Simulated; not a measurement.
ZrS: rigid cleavage

These are results of an electronic-structure code, DFT PBEsol, scalar-relativistic, plane waves, PAW, not measurements. Settings: plane waves to 420 eV, k-mesh 12×16×6 (Γ-centred), Gaussian smearing 0.15 eV. No spin polarisation. Energies are free energies at this smearing, counted from the undisturbed cell; pressure is positive in compression.

Zero of the scan (relaxed at this level; it needn't be the usual structure):

```
Zr S
1.0
     5.16615    0.00000    0.00000
     0.00000    2.58308   -2.58308
     0.00000    7.74923    7.74923
Zr S
6 6
Direct
  0.00000 0.00000 0.24998
  0.50000 0.50000 0.41665
  0.00000 0.00000 0.58332
  0.50000 0.50000 0.74998
  0.00000 0.00000 0.91665
  0.50000 0.50000 0.08332
  0.50000 0.00000 0.24998
  0.00000 0.50000 0.41665
  0.50000 0.00000 0.58332
  0.00000 0.50000 0.74998
  0.50000 0.00000 0.91665
  0.00000 0.50000 0.08332
```

The cut lies on the cell's a–b face, a (0 1 1) plane (indices in the standard cell, whose axes needn't be the Cartesian ones shown) of area 18.87 Å², between layers 1.83 Å apart. Vector c is lengthened by d along the normal with the atoms' Cartesian places fixed: one unrelaxed cut a cell. The cell is metallic on the mesh throughout.

```tsv
d (Å)	energy (J/m²)
0.00	0.00
0.50	0.60
1.00	1.39
2.00	2.18
3.00	2.49
```

Cost: 5 runs of about 8.8 core-minutes in all, on Intel Xeon 6975P-C (Granite Rapids) (shared hosts).